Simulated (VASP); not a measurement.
Input of a VASP 6.6.1 run:

INCAR

```
PREC = Accurate
ENCUT = 520
EDIFF = 1E-6
ISMEAR = 0
SIGMA = 0.15
LREAL = False
LASPH = True
NELM = 80
ALGO = Fast
ISIF = 2
LWAVE = False
LCHARG = False
GGA = PE
NBANDS = 13
```

KPOINTS

```
Automatic mesh
0
Gamma
  22 22 22
```

Contents of POSCAR:

```
Mo
1.0
    0.0000000000      2.1254899810      1.5607472930
    2.1254899810      0.0000000000      1.5607472930
    2.1254899810      2.1254899810      0.0000000000
Mo
1
Direct
    0.0000000000      0.0000000000      0.0000000000
```

Potentials or basis: VASP PAW PBE potentials, release 64 (Mo_sv).

Command:

```bash
$ cat potpaw_PBE.64/Mo_sv/POTCAR > POTCAR
$ mpirun -np 1 vasp_std > vasp.out
```

(1) What does it give for the pressure?

(2) Predict the band gap on the k mesh.

Answers

(1) 38.1 GPa.

(2) none (metal or under the smearing width).

Caveat: the pressure on the cell as given is tens of GPa.

The PBE single point behind this took 70 s (wall time) on one MPI rank of AMD EPYC 9R45 (Zen 5). The host was shared, so the time is rough.
